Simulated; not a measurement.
# SmOF (R-3m): reference runs

Aim: a first look at SmOF with PBE, on the cell as given.

Program: an electronic-structure code. These are calculated values, not measurements. Logs are shortened: lines on timing, memory, paths and dates and some standing lists are left out, and cuts for length are marked.

## (1) The structure

Symmetry: R-3m, No. 166, trigonal system. The conventional cell has a = 3.899 Å, b = 3.899 Å, c = 19.411 Å, α = 90.00°, β = 90.00°, γ = 120.00°. Sm (site symmetry 3m) is surrounded by 4 O at 2.33 Å and 4 F at 2.49 Å. Around F (site symmetry 3m) lie 4 Sm at 2.49 Å and 3 F at 2.66 Å and 3 O at 2.79 Å. O (site symmetry 3m) is surrounded by 4 Sm at 2.33 Å.

The cell comes from a database or a generator and needn't be the stable form of this composition.

## (2) Single point, PBE, collinear spin, ferromagnetic start

File input.yaml:

```yaml
crystal:
  lattice:
    - [1.94961229, 1.1256091804, 6.4702771632]
    - [-1.94961229, 1.1256091804, 6.4702771632]
    - [0.0, -2.2512183609, 6.4702771632]
  atoms:
    - { symbol: Sm, position: [0.7582191, 0.7582191, 0.7582191], spin: 5.0 }
    - { symbol: Sm, position: [0.2417809, 0.2417809, 0.2417809], spin: 5.0 }
    - { symbol: F, position: [0.36989293, 0.36989293, 0.36989293] }
    - { symbol: F, position: [0.63010707, 0.63010707, 0.63010707] }
    - { symbol: O, position: [0.87832229, 0.87832229, 0.87832229] }
    - { symbol: O, position: [0.12167771, 0.12167771, 0.12167771] }
hamiltonian:
  xc: pbe
  pseudopotentials: { kind: paw }
magnetization:
  spin_polarized: true
kpoints:
  mp_grid: { grid: [8, 8, 8] }
scf:
  occupations: { method: fermi_dirac, width: 0.05 }
output:
  forces: true
  stress: true
  eigenvalues: true
```

Potentials or basis: built-in PAW.

On the command line:

```sh
dft run input.yaml --threads 2 --pin off --max-ram 5120MiB --backend cpu --events-out ev --progress --plain --runs-dir out
```

Standard output:

```text
Warning: where this run starts from atoms, the 4f shell of Sm (site 0, from 0) starts with a moment of 5.22 μB, by Hund's first rule and in the place of the 5.00 μB that the deck gives it, the electrons of either spin spread evenly over its orbitals. The first iterations hold it so, then one of them chooses the order of the orbitals in the run's own bands; that SCF has its whole band count from the start. From atoms the spins of two such shells start parallel, and a state with them opposed can lie lower; the other sense is tried behind the close alone, where the run goes by scf.lower_state_search: standard or full and nothing bars that. To start from spheres of the given moment, with no order chosen, type scf.initial_density.shell_occupations: []
Warning: where this run starts from atoms, the 4f shell of Sm (site 1, from 0) starts with a moment of 5.22 μB, by Hund's first rule and in the place of the 5.00 μB that the deck gives it, the electrons of either spin spread evenly over its orbitals. The first iterations hold it so, then one of them chooses the order of the orbitals in the run's own bands; that SCF has its whole band count from the start. From atoms the spins of two such shells start parallel, and a state with them opposed can lie lower; the other sense is tried behind the close alone, where the run goes by scf.lower_state_search: standard or full and nothing bars that. To start from spheres of the given moment, with no order chosen, type scf.initial_density.shell_occupations: []
Warning: RAYON_NUM_THREADS=2 ignored (pool sized by the plan → 2); use --threads N
basis.fft_grid_basis auto: the FFT boxes are laid along the combinations [[1, 0, -1], [0, 1, -1], [0, 0, 1]] of the cell's own vectors, 3.899, 3.899 and 6.851 Å long. The dense box has 27×27×48 points. Along the cell's own vectors, as sized, it would have 48×48×48, 3.16 times as many. Of the 12 symmetry operations that the crystal satisfies within crystal.symmetry.tolerance (time reversal apart; of a slab, those that keep its plane) the dense box along the cell's own vectors carries 12, and the one as laid loses 8 of those. basis.fft_grid_basis: typed keeps the cell's own vectors: state it where this run's energies or levels are differenced outside the engine with another run's, or held beside a run that keeps those vectors.
band count auto-derived: 43 (N_el = 58.0; filled up to band 29; 41 by the electrons, moments and atoms)
Engine: dft, aarch64-unknown-linux-gnu
Pseudopotentials: kind: paw
Pseudopotential: Sm, paw, valence charge 16, recommended cutoff 420 eV (normal), Sm.paw
Pseudopotential: F, paw, valence charge 7, recommended cutoff 420 eV (normal), F.paw
Pseudopotential: O, paw, valence charge 6, recommended cutoff 420 eV (normal), O.paw
Functional definition: PBE
  parameter kappa = 0.804
  parameter beta = 0.06672455060314922
  exchange = pbe_x(kappa = kappa, mu = beta*pi^2/3)
  correlation = pbe_c(beta = beta)
Crystal: 6 atoms, lattice volume = 85.194 Å³
Basis set: ecut = 420 eV, 1701 PW (Γ), FFT grids on a1−a3, a2−a3, a3, exchange–correlation on 54×54×96 points (8 copies of the dense FFT grid, shifted against one another)
Bands: 43, of which v1, the nominal top of the filled ones, is band 29 counted from 1 (28 counted from 0)
Symmetry: 12 space group operations
Space group: R-3m (ITA 166), of the structure as read, at distance tolerance 4.4e-5 Å
Magnetic group: BNS 166.97 (UNI 1327), of the structure as read, at distance tolerance 4.4e-5 Å
k-points: 65 of 512
Non-local potential: Sm, projectors of the file, l = 0: 3, l = 1: 2, l = 2: 2, l = 3: 3
Non-local potential: F, projectors of the file, l = 0: 2, l = 1: 2, l = 2: 1
Non-local potential: O, projectors of the file, l = 0: 2, l = 1: 2, l = 2: 1
PAW form: soft (Blöchl's): semilocal exchange-correlation on the pseudo side does not see the compensation charge
PAW one-centre angular grid: Sm, 590 points (default); XC on 64 Gauss nodes
PAW one-centre angular grid: F, 110 points (default); XC on 64 Gauss nodes
PAW one-centre angular grid: O, 110 points (default); XC on 64 Gauss nodes
Initial density: superposition of atomic densities (chi_scale 0.1, normalization cell, long waves kept (reshape's long-wave potential 0.37 eV rms))
Initial wavefunctions: pseudopotential atomic-orbital guess
Functional: x = pbe(κ = 0.804, μ = 0.2195149727645171), c = pbe(β = 0.06672455060314922)
SCF iter   1: F=—  HF=-19309.642190 eV  |F-HF|=—  |Δ(HF+E_count)|=         —  Δρ=1.99e-1 (↑1.99e-1 ↓1.41e-1)  dr2=1.45e2  dr2_m=1.19e0  M=10.464 μB ∫|m|=12.136 μB  β_m=0.30  ethr=3.10e-3  ⟨swp⟩=5.5  Hψ=21676  notcnv=0  defer=247
preconditioner: auto → Kerker (q_TF=auto, 2.559 Å⁻¹)  [metal: Δε(μ)=0.002 eV  Ē_g=11.855 eV  σ=0.050 eV  W_gap=0.01  n_scr=28 (ndim 8)  ℏωp=29.6 eV  f_vac=0.000  D(μ)=31.37/eV (n_scr^D=790)]
spin=Collinear: Kerker preconditioning applied to the charge; magnetization (m = ρ↑ − ρ↓) channel mixes plain (no charge-response kernel on spin).
SCF iter   2: F=—  HF=-19256.015231 eV  |F-HF|=—  |Δ(HF+E_count)|=    5.36e1  Δρ=3.45e-2 (↑3.40e-2 ↓3.45e-2)  dr2=1.38e1  dr2_m=6.48e-2  M=10.000 μB ∫|m|=11.128 μB  β_m=0.32  ethr=3.10e-3  ⟨swp⟩=4.0  Hψ=14989  notcnv=0  defer=640
SCF iter   3: F=—  HF=-19253.318634 eV  |F-HF|=—  |Δ(HF+E_count)|=    2.70e0  Δρ=2.72e-2 (↑2.50e-2 ↓2.72e-2)  dr2=8.01e0  dr2_m=3.74e-2  M=10.000 μB ∫|m|=11.032 μB  β_m=0.61  ethr=3.10e-3  ⟨swp⟩=3.4  Hψ=8148  notcnv=0  defer=643
SCF iter   4: F=—  HF=-19251.079194 eV  |F-HF|=—  |Δ(HF+E_count)|=    2.24e0  Δρ=1.46e-2 (↑1.46e-2 ↓1.10e-2)  dr2=1.15e0  dr2_m=9.09e-3  M=10.000 μB ∫|m|=10.899 μB  β_m=0.79  ethr=3.10e-3  ⟨swp⟩=4.5  Hψ=12571  notcnv=0  defer=836
SCF iter   5: F=—  HF=-19250.840881 eV  |F-HF|=—  |Δ(HF+E_count)|=   2.38e-1  Δρ=9.25e-3 (↑8.60e-3 ↓9.25e-3)  dr2=4.56e-1  dr2_m=2.77e-3  M=10.000 μB ∫|m|=10.871 μB  β_m=0.76  ethr=1.98e-3  ⟨swp⟩=3.2  Hψ=9290  notcnv=0  defer=835
SCF iter   6: F=—  HF=-19250.779381 eV  |F-HF|=—  |Δ(HF+E_count)|=   6.15e-2  Δρ=3.74e-3 (↑3.58e-3 ↓3.74e-3)  dr2=1.78e-1  dr2_m=1.45e-3  M=10.000 μB ∫|m|=10.768 μB  β_m=0.77  ethr=7.86e-4  ⟨swp⟩=4.0  Hψ=10275  notcnv=0  defer=784
SCF iter   7: F=—  HF=-19250.769092 eV  |F-HF|=—  |Δ(HF+E_count)|=         —  Δρ=3.14e-3 (↑3.14e-3 ↓2.11e-3)  dr2=4.81e-2  dr2_m=1.06e-3  M=10.000 μB ∫|m|=10.759 μB  β_m=0.77  ethr=3.07e-4  ⟨swp⟩=3.9  Hψ=9311  notcnv=0  defer=785
Mixer restart at iter 7: flushing history
SCF iter   8: F=—  HF=-19250.781528 eV  |F-HF|=—  |Δ(HF+E_count)|=   1.24e-2  Δρ=1.62e-3 (↑1.62e-3 ↓1.41e-3)  dr2=2.36e-2  dr2_m=1.25e-4  M=10.000 μB ∫|m|=10.763 μB  β_m=0.88  ethr=8.30e-5  ⟨swp⟩=2.9  Hψ=9070  notcnv=0  defer=713
SCF iter   9: F=—  HF=-19250.804812 eV  |F-HF|=—  |Δ(HF+E_count)|=   2.33e-2  Δρ=2.06e-3 (↑2.06e-3 ↓1.28e-3)  dr2=1.65e-2  dr2_m=4.14e-4  M=10.000 μB ∫|m|=10.785 μB  β_m=0.62  ethr=4.06e-5  ⟨swp⟩=2.1  Hψ=9042  notcnv=0  defer=707
SCF iter  10: F=—  HF=-19250.829045 eV  |F-HF|=—  |Δ(HF+E_count)|=   2.42e-2  Δρ=8.97e-4 (↑8.97e-4 ↓5.31e-4)  dr2=3.46e-3  dr2_m=1.19e-4  M=10.000 μB ∫|m|=10.796 μB  β_m=0.60  ethr=2.85e-5  ⟨swp⟩=2.4  Hψ=9123  notcnv=0  defer=708
SCF iter  11: F=—  HF=-19250.868143 eV  |F-HF|=—  |Δ(HF+E_count)|=         —  Δρ=9.30e-3 (↑9.30e-3 ↓6.74e-4)  dr2=1.94e-2  dr2_m=1.77e-2  M=10.000 μB ∫|m|=10.711 μB  β_m=0.92  ethr=5.96e-6  ⟨swp⟩=2.3  Hψ=10872  notcnv=0  defer=707
Mixer restart at iter 11: flushing history
iteration 11: the lowest order of the open f orbitals that was found in this iteration's bands is taken; no other order was found there
SCF iter  12: F=—  HF=-19250.980745 eV  |F-HF|=—  |Δ(HF+E_count)|=         —  Δρ=2.92e-3 (↑2.92e-3 ↓1.21e-3)  dr2=9.73e-3  dr2_m=2.02e-3  M=10.000 μB ∫|m|=10.639 μB  β_m=0.92  ethr=5.96e-6  ⟨swp⟩=3.5  Hψ=12058  notcnv=0  defer=709
Mixer restart at iter 12: flushing history
SCF iter  13: F=—  HF=-19250.980580 eV  |F-HF|=—  |Δ(HF+E_count)|=         —  Δρ=9.05e-4 (↑9.05e-4 ↓8.15e-4)  dr2=1.90e-3  dr2_m=1.43e-4  M=10.000 μB ∫|m|=10.635 μB  β_m=0.92  ethr=5.96e-6  ⟨swp⟩=2.3  Hψ=11148  notcnv=0  defer=700
Mixer restart at iter 13: flushing history
SCF iter  14: F=—  HF=-19250.981093 eV  |F-HF|=—  |Δ(HF+E_count)|=   5.13e-4  Δρ=7.36e-4 (↑7.36e-4 ↓4.19e-4)  dr2=9.45e-4  dr2_m=6.29e-5  M=10.000 μB ∫|m|=10.629 μB  β_m=0.82  ethr=3.27e-6  ⟨swp⟩=2.0  Hψ=10061  notcnv=0  defer=702
SCF iter  15: F=—  HF=-19250.980788 eV  |F-HF|=—  |Δ(HF+E_count)|=   3.05e-4  Δρ=4.56e-4 (↑4.56e-4 ↓2.05e-4)  dr2=4.10e-4  dr2_m=3.21e-5  M=10.000 μB ∫|m|=10.634 μB  β_m=0.75  ethr=1.63e-6  ⟨swp⟩=2.1  Hψ=10017  notcnv=0  defer=741
SCF iter  16: F=—  HF=-19250.981175 eV  |F-HF|=—  |Δ(HF+E_count)|=   3.86e-4  Δρ=2.62e-4 (↑2.62e-4 ↓7.92e-5)  dr2=1.02e-4  dr2_m=1.20e-5  M=10.000 μB ∫|m|=10.636 μB  β_m=0.52  ethr=7.06e-7  ⟨swp⟩=2.4  Hψ=9528  notcnv=0  defer=741
SCF iter  17: F=—  HF=-19250.981383 eV  |F-HF|=—  |Δ(HF+E_count)|=   2.09e-4  Δρ=1.98e-4 (↑1.98e-4 ↓3.41e-5)  dr2=2.70e-5  dr2_m=7.14e-6  M=10.000 μB ∫|m|=10.635 μB  β_m=0.98  ethr=1.75e-7  ⟨swp⟩=2.0  Hψ=9525  notcnv=0  defer=741
SCF iter  18: F=—  HF=-19250.981551 eV  |F-HF|=—  |Δ(HF+E_count)|=   1.68e-4  Δρ=1.36e-4 (↑1.36e-4 ↓1.10e-4)  dr2=2.77e-5  dr2_m=3.02e-6  M=10.000 μB ∫|m|=10.631 μB  β_m=0.96  ethr=4.65e-8  ⟨swp⟩=2.0  Hψ=9987  notcnv=0  defer=741
SCF iter  19: F=—  HF=-19250.981598 eV  |F-HF|=—  |Δ(HF+E_count)|=   4.63e-5  Δρ=7.60e-5 (↑7.60e-5 ↓3.40e-5)  dr2=1.53e-5  dr2_m=7.38e-7  M=10.000 μB ∫|m|=10.629 μB  β_m=0.98  ethr=4.65e-8  ⟨swp⟩=2.2  Hψ=9710  notcnv=0  defer=731
SCF iter  20: F=—  HF=-19250.981607 eV  |F-HF|=—  |Δ(HF+E_count)|=   9.96e-6  Δρ=3.51e-5 (↑3.51e-5 ↓2.99e-5)  dr2=7.81e-6  dr2_m=5.87e-8  M=10.000 μB ∫|m|=10.627 μB  β_m=0.99  ethr=2.63e-8  ⟨swp⟩=2.0  Hψ=9768  notcnv=0  defer=731
SCF iter  21: F=—  HF=-19250.981606 eV  |F-HF|=—  |Δ(HF+E_count)|=   1.18e-6  Δρ=3.00e-5 (↑3.00e-5 ↓2.20e-5)  dr2=2.40e-6  dr2_m=3.37e-8  M=10.000 μB ∫|m|=10.627 μB  β_m=0.91  ethr=1.35e-8  ⟨swp⟩=2.2  Hψ=7611  notcnv=0  defer=730
SCF iter  22: F=—  HF=-19250.981607 eV  |F-HF|=—  |Δ(HF+E_count)|=   6.16e-7  Δρ=1.60e-5 (↑1.60e-5 ↓7.60e-6)  dr2=5.75e-7  dr2_m=4.21e-8  M=10.000 μB ∫|m|=10.627 μB  β_m=0.96  ethr=4.13e-9  ⟨swp⟩=2.0  Hψ=8450  notcnv=0  defer=730
SCF iter  23: F=—  HF=-19250.981607 eV  |F-HF|=—  |Δ(HF+E_count)|=   2.17e-7  Δρ=5.18e-6 (↑5.18e-6 ↓2.40e-6)  dr2=3.63e-8  dr2_m=5.52e-9  M=10.000 μB ∫|m|=10.627 μB  β_m=0.98  ethr=9.91e-10  ⟨swp⟩=2.0  Hψ=9439  notcnv=0  defer=730
SCF iter  24: F=-19250.981607 eV  HF=-19250.981607 eV  |F-HF|=1.06e-9  |Δ(HF+E_count)|=   5.46e-8  Δρ=3.19e-6 (↑3.19e-6 ↓1.11e-6)  dr2=1.32e-8  dr2_m=1.47e-9  M=10.000 μB ∫|m|=10.627 μB  ethr=6.25e-11  ⟨swp⟩=10.2  Hψ=30375  notcnv=0
SCF 1 converged in 24 iterations: F = -19250.981607 eV  dr2 = 1.32e-8
SCF converged after 24 iterations
Magnetization: 10.0000 μB (34.0000 up, 24.0000 down)
Absolute magnetization: 10.6270 μB (∫|ρ↑−ρ↓|, with the PAW one-centre terms)
Spin contamination: 0.1197 ħ² per cell (⟨S²⟩ above its minimum at these occupations)
Per-site moments (μB) at R_I (Å): [(4.9562626238673895, 0.9594438288097462), (4.956262623867391, 0.9594438288097467), (-0.016750713970898858, 1.0257889232747393), (-0.01675071397089997, 1.0257889232747404), (-0.1326774078529849, 0.9594438288097467), (-0.13267740785298496, 0.9594438288097462)]
Free energy (F): -19250.981607 eV
Harris-Foulkes:  -19250.981607 eV  (|F-HF|=1.06e-9)
Internal energy: -19250.879299 eV  (E = F + TS)
E sigma→0 (E₀):  -19250.930453 eV
Entropy (-TS):   -0.102309 eV (-17.051 meV/atom)
Fermi energy:    10.694677 eV
--- Per-component energies (eV) ---
  E_band       = 0.829417
  E_kinetic    = 1455.696750
  E_local      = -4382.018156  (includes V_loc(G=0)·N_el)
  E_nonlocal   = 997.980598
  E_hartree    = 1663.903327
  E_xc         = -673.610600
  E_vxc        = -795.536589  (∫ρ·V_xc dr)
  E_paw        = -13144.741816  (= ΣΔE_a)
  E_vpaw       = -603.106901  (= ΣTr[D̂ρ^β])
  E_aug_tail   = 0.008989  (compensation charges beyond the density's cutoff)
  E_ewald      = -5168.098389
  E_smearing   = -0.102309  (= −TS)
  E_closure    = 0.000000  (closes the sum)
  Σ components = -19250.981607   (vs F -19250.981607, Δ=0.00e0)
--- Forces (eV/Å), atoms counted from 1 ---
  atom   1  Sm     0.00000000     0.00000000    -0.09572562
  atom   2  Sm     0.00000000    -0.00000000     0.09572562
  atom   3  F      0.00000000    -0.00000000     0.17589601
  atom   4  F      0.00000000     0.00000000    -0.17589601
  atom   5  O      0.00000000     0.00000000    -0.24162177
  atom   6  O      0.00000000    -0.00000000     0.24162177
  max |Σ_I F_I| component: 2.78e-17 eV/Å
--- Stress (GPa, compression-positive) ---
        2.783323       0.000000       0.000000
        0.000000       2.783323       0.000000
        0.000000       0.000000       2.389358
  P = ⅓ Tr σ = 2.6520 GPa (26.520 kbar)
--- Band table (eV; the first three rows and the last of 130) ---
  k-point 0 ↑: bands = ["-28.5879", "-28.5175", "-12.9519", "-12.2735", "-8.8326", "-7.9119", "-7.9119", "-7.7875", "-7.7875", "-7.7854", "-5.9752", "-5.0824", "4.9803", "5.1137", "5.1137", "5.8866", "5.8866", "6.0985", "7.7388", "7.8132", "7.8132", "8.1292", "8.1292", "8.6958", "10.0964", "10.1020", "10.1139", "10.1139", "10.1732", "10.1732", "10.3158", "10.6737", "10.6737", "10.8548", "10.8548", "10.8813", "10.9505", "11.0340", "14.8656", "15.7356", "15.7356", "16.3619", "16.3619"]
  k-point 1 ↑: bands = ["-28.5793", "-28.5141", "-12.9406", "-12.3180", "-8.9684", "-8.1409", "-7.9318", "-7.8096", "-7.7902", "-7.7050", "-5.7395", "-5.0168", "5.0056", "5.1559", "5.2372", "5.9584", "5.9924", "6.0088", "7.7115", "7.7936", "7.8463", "8.0487", "8.2057", "8.7161", "10.0821", "10.1045", "10.1075", "10.1175", "10.1671", "10.1777", "10.3288", "10.6516", "10.6605", "10.7976", "10.8500", "10.8646", "10.9406", "11.0686", "15.3162", "15.6881", "15.7828", "15.9395", "16.4925"]
  k-point 2 ↑: bands = ["-28.5576", "-28.5068", "-12.9096", "-12.4317", "-9.1914", "-8.5630", "-7.9793", "-7.8626", "-7.8246", "-7.6091", "-5.2843", "-4.8456", "5.1191", "5.2534", "5.3306", "5.9614", "6.1278", "6.2364", "7.3675", "7.7680", "7.9779", "8.1537", "8.3922", "8.7511", "10.0427", "10.1037", "10.1211", "10.1392", "10.1674", "10.1811", "10.3565", "10.6102", "10.6344", "10.7032", "10.7734", "10.8405", "10.9731", "11.1429", "15.2836", "15.8822", "15.9426", "16.3646", "16.7716"]
  k-point 64 ↓: bands = ["-26.3031", "-26.2521", "-12.9047", "-12.3010", "-8.1187", "-6.2605", "-6.2186", "-6.2186", "-6.1286", "-6.1286", "-5.7564", "-4.6059", "5.2742", "5.2742", "5.2800", "5.7820", "5.7820", "6.2107", "7.5366", "7.9474", "7.9474", "8.1032", "8.1032", "8.5927", "13.5085", "13.6293", "13.9414", "14.0099", "14.0099", "14.0146", "14.0146", "14.2332", "14.2332", "14.2382", "14.2608", "14.2680", "14.3047", "14.3047", "16.1653", "16.5246", "16.5246", "16.9116", "17.2467"]
```

Wall time 1.7 min (2 threads of Arm Neoverse N1, shared host); peak memory 0.62 GiB.

Results:

```
Free energy            : -19250.9816 eV
Pressure               : 2.7 GPa
Band gap on the k mesh : none (metal or under the smearing width)
Net moment             : 10.00 μB per cell
Absolute moment        : 10.63 μB per cell
Site moments           : Sm +4.96; F -0.02; O -0.13 μB
```

Caveat: the magnetic or orbital state may not be the lowest; the pressure holds a Pulay correction of +0.6 GPa for the finite cutoff; spin-orbit coupling is left out, which moves the levels of the heavy elements; without U or exact exchange the f levels are misplaced, which can close gaps and shift moments and volumes.
